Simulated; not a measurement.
# TiAu (Pm-3m): notebook

Aim: see how the results for TiAu move with the level of theory and the settings. Levels: LDA, PBEsol, r2SCAN0. Tasks: band structure, single point, equation of state.

All numbers are computed with an electronic-structure code; they aren't measurements. Logs are shortened: lines on timing, memory, paths and dates and some standing lists are left out, and cuts for length are marked.

### 1 The structure

It takes space group Pm-3m (No. 221, cubic). Conventional cell: a = 3.254 Å, b = 3.254 Å, c = 3.254 Å, α = 90.00°, β = 90.00°, γ = 90.00°. Au (site symmetry m-3m) has 8 Ti at 2.82 Å as nearest neighbours. Ti (site symmetry m-3m) has 8 Au at 2.82 Å as nearest neighbours.

Measurements of this composition are mostly on another form, of space group No. 51.

### 2 Band structure, LDA, spin-orbit coupling, no magnetisation

The input, input.yaml:

```yaml
crystal:
  lattice:
    - [3.254, 0.0, 0.0]
    - [0.0, 3.254, 0.0]
    - [0.0, 0.0, 3.254]
  atoms:
    - { symbol: Au, position: [0.0, 0.0, 0.0] }
    - { symbol: Ti, position: [0.5, 0.5, 0.5] }
hamiltonian:
  xc: lda
  pseudopotentials: { kind: paw_fr }
magnetization:
  noncollinear: true
  spin_orbit: true
kpoints:
  mp_grid: { grid: [6, 6, 6] }
  band_path:
    path:
      - [[0.0, 0.0, 0.0], [0.0, 0.5, 0.0], [0.5, 0.5, 0.0], [0.0, 0.0, 0.0], [0.5, 0.5, 0.5], [0.0, 0.5, 0.0]]
      - [[0.5, 0.5, 0.0], [0.5, 0.5, 0.5]]
    npoints: 14
scf:
  occupations: { method: fermi_dirac, width: 0.05 }
  n_extra_bands: 6
output:
  forces: true
  stress: true
  eigenvalues: true
  fatbands: false
```

Potentials or basis: built-in PAW.

On the command line:

```bash
$ dft run input.yaml --threads 2 --pin off --max-ram 5632MiB --backend cpu --events-out ev --progress --plain --runs-dir out
```

The log of the run:

```text
Warning: RAYON_NUM_THREADS=2 ignored (pool sized by the plan → 2); use --threads N
scf.n_extra_bands = 6 over 31 filled bands (N_el = 31.0): the run solves 37 bands
Engine: dft, x86_64-unknown-linux-gnu
Pseudopotentials: kind: paw_fr
Pseudopotential: Au, paw_fr, valence charge 19, recommended cutoff 420 eV (normal), Au.paw#standard-fr
Pseudopotential: Ti, paw_fr, valence charge 12, recommended cutoff 420 eV (normal), Ti.paw#standard-fr
Functional definition: SPW92
  exchange = slater_x
  correlation = pw_c
non-collinear run that drives no moment, with spin-orbit: no starting moment large enough to seed its density (crystal.atoms[].spin), no starting occupations that ask for one, no magnetisation constraint and no magnetic field, so the semilocal B_xc is pinned to zero
Crystal: 2 atoms, lattice volume = 34.455 Å³
Basis set: ecut = 420 eV, 691 PW (Γ)
Bands: 37, of which v1, the nominal top of the filled ones, is band 31 counted from 1 (30 counted from 0)
Symmetry: 48 space group operations + 48 with time reversal
Magnetic group: BNS 221.93 (UNI 1595), of the structure as read, at distance tolerance 3.3e-5 Å
k-points: 20 of 216
Projection manifold: j_resolved (fully-relativistic pseudo-atomic orbitals)
Non-local potential: Au, projectors of the file, l = 0: 3, l = 1: 4, l = 2: 4, l = 3: 2
Non-local potential: Ti, projectors of the file, l = 0: 3, l = 1: 4, l = 2: 6, l = 3: 2
PAW form: soft (Blöchl's): semilocal exchange-correlation on the pseudo side does not see the compensation charge
PAW frozen core: Au, regenerated for the run's functional, and the local potential with it (the file was generated under x = pbe(κ = 0.804, μ = 0.2195149727645171), c = pbe(β = 0.06672455060314922))
PAW frozen core: Ti, regenerated for the run's functional, and the local potential with it (the file was generated under x = pbe(κ = 0.804, μ = 0.2195149727645171), c = pbe(β = 0.06672455060314922))
PAW one-centre angular grid: Au, 590 points (default); XC on 64 Gauss nodes
PAW one-centre angular grid: Ti, 590 points (default); XC on 64 Gauss nodes
Initial density: superposition of atomic densities (chi_scale 0.1, normalization cell, long waves kept (reshape's long-wave potential 0.00 eV rms))
Initial wavefunctions: pseudopotential atomic-orbital guess
Functional: x = slater, c = lda
SCF iter   1: F=—  HF=-15362.734128 eV  |F-HF|=—  |Δ(HF+E_count)|=         —  Δρ=4.93e-1  dr2=1.53e2  dr2_m=0.00e0 (ungated)  ethr=3.10e-3  |M|=0.00e0 ∫|m|=0.00e0 μB  |m|>n=0.0e0 m-floor=0.0e0 τ_xc=0.0e0  β_m=0.30  ⟨swp⟩=6.8  Hψ=3293  notcnv=0
preconditioner: auto → none  [metal: Δε(μ)=0.079 eV  Ē_g=3.295 eV  σ=0.050 eV  W_gap=0.37  n_scr=6 (ndim 8)  ℏωp=24.5 eV  f_vac=0.000  D(μ)=5.50/eV (n_scr^D=80)  sad-step TF]
SCF iter   2: F=—  HF=-15353.129612 eV  |F-HF|=—  |Δ(HF+E_count)|=    9.60e0  Δρ=1.22e-1  dr2=4.84e0  dr2_m=0.00e0 (ungated)  ethr=3.10e-3  |M|=0.00e0 ∫|m|=0.00e0 μB  |m|>n=0.0e0 m-floor=0.0e0 τ_xc=0.0e0  β_m=0.28  ⟨swp⟩=4.4  Hψ=2114  notcnv=0
SCF iter   3: F=—  HF=-15352.275619 eV  |F-HF|=—  |Δ(HF+E_count)|=   8.54e-1  Δρ=6.77e-2  dr2=1.58e0  dr2_m=0.00e0 (ungated)  ethr=3.10e-3  |M|=0.00e0 ∫|m|=0.00e0 μB  |m|>n=0.0e0 m-floor=0.0e0 τ_xc=0.0e0  β_m=0.37  ⟨swp⟩=2.9  Hψ=1587  notcnv=0  defer=5
SCF iter   4: F=—  HF=-15352.078905 eV  |F-HF|=—  |Δ(HF+E_count)|=   1.97e-1  Δρ=1.89e-2  dr2=1.54e-1  dr2_m=0.00e0 (ungated)  ethr=3.10e-3  |M|=0.00e0 ∫|m|=0.00e0 μB  |m|>n=0.0e0 m-floor=0.0e0 τ_xc=0.0e0  β_m=0.46  ⟨swp⟩=2.8  Hψ=1533  notcnv=0  defer=5
SCF iter   5: F=—  HF=-15352.080454 eV  |F-HF|=—  |Δ(HF+E_count)|=   1.55e-3  Δρ=6.50e-3  dr2=2.51e-2  dr2_m=0.00e0 (ungated)  ethr=4.98e-4  |M|=0.00e0 ∫|m|=0.00e0 μB  |m|>n=0.0e0 m-floor=0.0e0 τ_xc=0.0e0  β_m=0.70  ⟨swp⟩=2.9  Hψ=1397  notcnv=0  defer=5
SCF iter   6: F=—  HF=-15352.077997 eV  |F-HF|=—  |Δ(HF+E_count)|=   2.46e-3  Δρ=1.83e-3  dr2=1.46e-3  dr2_m=0.00e0 (ungated)  ethr=8.08e-5  |M|=0.00e0 ∫|m|=0.00e0 μB  |m|>n=0.0e0 m-floor=0.0e0 τ_xc=0.0e0  β_m=0.66  ⟨swp⟩=2.1  Hψ=958  notcnv=0  defer=4
SCF iter   7: F=—  HF=-15352.077645 eV  |F-HF|=—  |Δ(HF+E_count)|=   3.52e-4  Δρ=8.75e-4  dr2=4.25e-4  dr2_m=0.00e0 (ungated)  ethr=4.71e-6  |M|=0.00e0 ∫|m|=0.00e0 μB  |m|>n=0.0e0 m-floor=0.0e0 τ_xc=0.0e0  β_m=0.71  ⟨swp⟩=2.0  Hψ=1258  notcnv=0  defer=4
SCF iter   8: F=—  HF=-15352.077578 eV  |F-HF|=—  |Δ(HF+E_count)|=   6.63e-5  Δρ=1.75e-4  dr2=1.89e-5  dr2_m=0.00e0 (ungated)  ethr=1.37e-6  |M|=0.00e0 ∫|m|=0.00e0 μB  |m|>n=0.0e0 m-floor=0.0e0 τ_xc=0.0e0  β_m=0.86  ⟨swp⟩=1.9  Hψ=831  notcnv=0  defer=4
SCF iter   9: F=—  HF=-15352.077571 eV  |F-HF|=—  |Δ(HF+E_count)|=   7.30e-6  Δρ=2.65e-5  dr2=3.83e-7  dr2_m=0.00e0 (ungated)  ethr=6.08e-8  |M|=0.00e0 ∫|m|=0.00e0 μB  |m|>n=0.0e0 m-floor=0.0e0 τ_xc=0.0e0  β_m=0.93  ⟨swp⟩=2.0  Hψ=991  notcnv=0  defer=4
SCF iter  10: F=-15352.077571 eV  HF=-15352.077571 eV  |F-HF|=2.05e-9  |Δ(HF+E_count)|=   5.85e-8  Δρ=2.36e-6  dr2=2.25e-9  dr2_m=0.00e0 (ungated)  ethr=3.23e-10  |M|=0.00e0 ∫|m|=0.00e0 μB  |m|>n=0.0e0 m-floor=0.0e0 τ_xc=0.0e0  ⟨swp⟩=6.6  Hψ=3035  notcnv=0
SCF 1 converged in 10 iterations: F = -15352.077571 eV  dr2 = 2.25e-9
NSCF: frozen V_eff on 86 k-points
SCF converged after 10 iterations
Magnetization: |M| = 0.0000 μB,  M = (+0.0000, +0.0000, +0.0000) μB
Absolute magnetization: 0.0000 μB (∫|m|)
  site 0: m = (+0.0000, +0.0000, +0.0000) μB, |m| = 0.0000 μB  (R = 1.16 Å)
  site 1: m = (+0.0000, +0.0000, +0.0000) μB, |m| = 0.0000 μB  (R = 1.16 Å)
Free energy (F): -15352.077571 eV
Harris-Foulkes:  -15352.077571 eV  (|F-HF|=2.05e-9)
Internal energy: -15352.048909 eV  (E = F + TS)
E sigma→0 (E₀):  -15352.063240 eV
Entropy (-TS):   -0.028662 eV (-14.331 meV/atom)
Fermi energy:    16.988634 eV
--- Per-component energies (eV) ---
  E_band       = -414.728333
  E_kinetic    = 874.812415
  E_local      = -2668.974083  (includes V_loc(G=0)·N_el)
  E_nonlocal   = 76.455129
  E_hartree    = 1115.375743
  E_xc         = -324.393235
  E_vxc        = -397.981993  (∫ρ·V_xc dr)
  E_paw        = -10446.771490  (= ΣΔE_a)
  E_vpaw       = -529.789717  (= ΣTr[D̂ρ^β])
  E_aug_tail   = 0.001306  (compensation charges beyond the density's cutoff)
  E_ewald      = -3979.413339
  E_core_change = 0.858645  (= ΣΔE_core)
  E_smearing   = -0.028662  (= −TS)
  E_closure    = -0.000000  (closes the sum)
  Σ components = -15352.077571   (vs F -15352.077571, Δ=0.00e0)
--- Forces (eV/Å), atoms counted from 1 ---
  atom   1  Au    -0.00000000     0.00000000     0.00000000
  atom   2  Ti     0.00000000     0.00000000     0.00000000
  max |Σ_I F_I| component: 1.71e-23 eV/Å
--- Stress (GPa, compression-positive) ---
       -9.868800      -0.000000       0.000000
       -0.000000      -9.868800      -0.000000
        0.000000       0.000000      -9.868800
  P = ⅓ Tr σ = -9.8688 GPa (-98.688 kbar)
--- Band table (eV; the first three rows and the last of 20) ---
  k-point 0: bands = ["-89.1601", "-89.1601", "-52.9309", "-52.9309", "-39.8690", "-39.8690", "-36.1666", "-36.1666", "-36.1666", "-36.1666", "-16.8034", "-16.8034", "-16.1337", "-16.1337", "-16.1337", "-16.1337", "8.3442", "8.3442", "10.5482", "10.5482", "10.5482", "10.5482", "12.5430", "12.5430", "12.5430", "12.5430", "13.2676", "13.2676", "17.2970", "17.2970", "17.2970", "17.2970", "18.9046", "18.9046", "18.9046", "18.9046", "19.0343"]
  k-point 1: bands = ["-89.1599", "-89.1599", "-52.9317", "-52.9317", "-39.8668", "-39.8668", "-36.1717", "-36.1717", "-36.1658", "-36.1658", "-16.8131", "-16.8131", "-16.1561", "-16.1561", "-16.1322", "-16.1322", "8.8148", "8.8148", "10.6568", "10.6568", "10.7732", "10.7732", "12.4959", "12.4959", "12.5741", "12.5741", "13.2364", "13.2364", "17.0491", "17.0491", "17.3095", "17.3095", "18.2805", "18.2805", "18.4207", "18.4207", "18.8216"]
  k-point 2: bands = ["-89.1597", "-89.1597", "-52.9331", "-52.9331", "-39.8624", "-39.8624", "-36.1819", "-36.1819", "-36.1642", "-36.1642", "-16.8348", "-16.8348", "-16.1979", "-16.1979", "-16.1292", "-16.1292", "9.9043", "9.9043", "10.8844", "10.8844", "11.3816", "11.3816", "12.5322", "12.5322", "12.6047", "12.6047", "13.2487", "13.2487", "16.4203", "16.4203", "16.5159", "16.5159", "17.4771", "17.4771", "17.6232", "17.6232", "18.5489"]
  k-point 19: bands = ["-89.1584", "-89.1584", "-52.9394", "-52.9394", "-39.8369", "-39.8369", "-36.1973", "-36.1973", "-36.1973", "-36.1973", "-16.9011", "-16.9011", "-16.2414", "-16.2414", "-16.2414", "-16.2414", "10.8784", "10.8784", "10.8784", "10.8784", "11.8167", "11.8167", "13.9082", "13.9082", "13.9082", "13.9082", "14.6081", "14.6081", "15.2894", "15.2894", "15.2894", "15.2894", "19.1797", "19.1797", "19.1797", "19.1797", "19.2563"]
```

It took 18 s on 2 threads of Intel Xeon at 2.50GHz (Skylake/Cascade Lake), shared host; peak memory 0.48 GiB.

What came out:

```yaml
Free_energy: -15352.0776 eV
Pressure: -9.9 GPa
Band_gap_on_the_k_mesh: none (metal or under the smearing width)
```

Levels at the corners of the path, in eV from the Fermi level:
| point | band 28 | band 29 | band 30 | band 31 | band 32 | band 33 | band 34 | band 35 | band 36 | band 37 |
| --- | --- | --- | --- | --- | --- | --- | --- | --- | --- | --- |
| Γ | -3.72 | 0.31 | 0.31 | 0.31 | 0.31 | 1.92 | 1.92 | 1.92 | 1.92 | 2.05 |
| X | -3.69 | -2.22 | -2.22 | -0.77 | -0.77 | 0.16 | 0.16 | 0.32 | 0.32 | 1.42 |
| M | -2.00 | -0.71 | -0.71 | 0.06 | 0.06 | 0.74 | 0.74 | 1.90 | 1.90 | 2.01 |
| Γ | -3.72 | 0.31 | 0.31 | 0.31 | 0.31 | 1.92 | 1.92 | 1.92 | 1.92 | 2.05 |
| R | -2.38 | -1.70 | -1.70 | -1.70 | -1.70 | 2.19 | 2.19 | 2.19 | 2.19 | 2.27 |
| X | -3.69 | -2.22 | -2.22 | -0.77 | -0.77 | 0.16 | 0.16 | 0.32 | 0.32 | 1.42 |
| M | -2.00 | -0.71 | -0.71 | 0.06 | 0.06 | 0.74 | 0.74 | 1.90 | 1.90 | 2.01 |
| R | -2.38 | -1.70 | -1.70 | -1.70 | -1.70 | 2.19 | 2.19 | 2.19 | 2.19 | 2.27 |

Caveat: the PAW data sets come from PBE, with cores solved anew for the run's functional, which leaves a small shift of forces and pressure.

[end of part 1 of 2]
